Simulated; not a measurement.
A run on NiO2 that went wrong

The input below was meant for crystalline NiO2, with PBEsol, plane waves and PAW.

```yaml
crystal:
  lattice:
    - [2.4377, -1.40705, 0.0]
    - [2.4377, 1.40705, 0.0]
    - [-1.60732, 0.0, 4.52531]
  atoms:
    - { symbol: Ni, position: [0.0, 0.0, 0.0] }
    - { symbol: O, position: [0.738, 0.738, 0.231] }
    - { symbol: O, position: [0.262, 0.262, 0.769] }
basis:
  ecutwfc: 420
kpoints:
  mp_grid: { grid: [12, 12, 6] }
hamiltonian:
  xc: pbesol
  hubbard: { sites: [{ species: Fe, l: d, u_eff: 4.0 }] }
scf:
  occupations: { method: gaussian, width: 0.02 }
output:
  forces: true
  stress: true
  eigenvalues: true
```

Command:

```bash
dft run input.yaml --threads 1 --pin off --max-ram 2560MiB --backend cpu --events-out ev --progress --plain --runs-dir out
```

The program printed:

```text
Error: inconsistent input (hamiltonian.hubbard.sites[].species, crystal.atoms): hamiltonian.hubbard: Fe is not a species of this cell
```

Question: What is wrong, and how is it cured?

Answer: The fault is a Hubbard U on a species that isn't in the cell. The entry names no atom of the cell. The cure is the entry removed.

Fix:

```diff
 hamiltonian:
-  hubbard: { sites: [{ species: Fe, l: d, u_eff: 4.0 }] }
```

Result of the mended run: a gap on the mesh of 0.68 eV, a largest force of 2.117 eV/Å.

The mended run took 11 s on 1 thread of Oxide Virtual Turin-like Processor (Zen 5), on a shared host, peak memory 0.45 GiB.